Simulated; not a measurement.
K2Se (started from an entry of an open crystallographic database), relaxed with r2SCAN: 8 runs in a PAW code, each a construction of maximally localised Wannier functions. It is cubic, Fm-3m (No. 225); conventional cell a = 7.681 Å, 37.76 Å³ an atom. K is surrounded by 4 Se at 3.33 Å; Se is surrounded by 8 K at 3.33 Å. (Simulation; spin polarisation is off.)

```xyz
3
Lattice="0.0000 3.8405 3.8405 3.8405 0.0000 3.8405 3.8405 3.8405 0.0000" Properties=species:S:1:pos:R:3 pbc="T T T"
K     1.9202    1.9202    1.9202
K     5.7607    5.7607    5.7607
Se    0.0000    0.0000    0.0000
```

Windows count from the top of the filled bands; a dash means that no such window was set (without an outer window there is no disentanglement). Rows marked drawn have settings drawn at random (some not listed).

```
functional  SCF mesh             trial orbitals  functions   mesh  window (eV)  frozen (eV)  settings  Ω total (Å²)  Ω invariant (Å²)  largest spread (Å²)  least projectability  interpolation miss of the model's filled bands (eV, to the nearest computed level)
       PBE     4×4×4                 Se s, Se p          4  4×4×4            –            –    chosen          7.90              6.76                 1.98                  0.92                                                                               0.017
       PBE     4×4×4                 Se s, Se p          4  6×6×6            –            –    chosen          8.24              7.07                 2.06                  0.92                                                                               0.003
    r2SCAN     4×4×4                       Se p          3  4×4×4            –            –    chosen          7.26              7.21                 2.42                  0.93                                                                               0.013
     HSE06     4×4×4                 Se s, Se p          4  4×4×4            –            –    chosen          7.67              6.51                 1.92                  0.94                                                                                   –
     HSE06     4×4×4                       Se p          3  4×4×4            –            –    chosen          7.21              7.17                 2.40                  0.94                                                                                   –
       PBE     4×4×4  Se s, Se p (plain search)          4  4×4×4            –            –     drawn          8.99              6.76                 2.50                  0.92                                                                               0.017
```

Q: Estimate from these rows what the further settings give.
```tsv
functional	SCF mesh	trial orbitals	functions	mesh	window (eV)	frozen (eV)	settings
r2SCAN	4×4×4	Se s, Se p	4	4×4×4	–	–	chosen
PBE	4×4×4	Se p	3	4×4×4	–	–	chosen
```

A:
```json
{"functional": "r2SCAN", "SCF mesh": "4×4×4", "trial orbitals": "Se s, Se p", "functions": "4", "mesh": "4×4×4", "window (eV)": "–", "frozen (eV)": "–", "settings": "chosen", "Ω total (Å²)": "7.70", "Ω invariant (Å²)": "6.56", "largest spread (Å²)": "1.93", "least projectability": "0.93", "interpolation miss of the model's filled bands (eV, to the nearest computed level)": "0.013"}
{"functional": "PBE", "SCF mesh": "4×4×4", "trial orbitals": "Se p", "functions": "3", "mesh": "4×4×4", "window (eV)": "–", "frozen (eV)": "–", "settings": "chosen", "Ω total (Å²)": "7.47", "Ω invariant (Å²)": "7.41", "largest spread (Å²)": "2.49", "least projectability": "0.92", "interpolation miss of the model's filled bands (eV, to the nearest computed level)": "0.017"}
```

For Se s, Se p with PBE the spread goes 7.90 Å² (4×4×4), 8.24 Å² (6×6×6): finite differences on a coarse mesh understate it.

Spin-orbit coupling is left out.

Cost: 8 timed runs behind this (inputs of 3 atoms) took 1.7 to 51 s of wall time each (median 3 s), on 4 threads of Arm Neoverse V2. Launch command: `dft run input.yaml --threads 4 --pin off --max-ram 3686MiB --backend cpu --events-out ev --progress --plain --runs-dir out`. The hosts were shared with other jobs. The program was a development build.
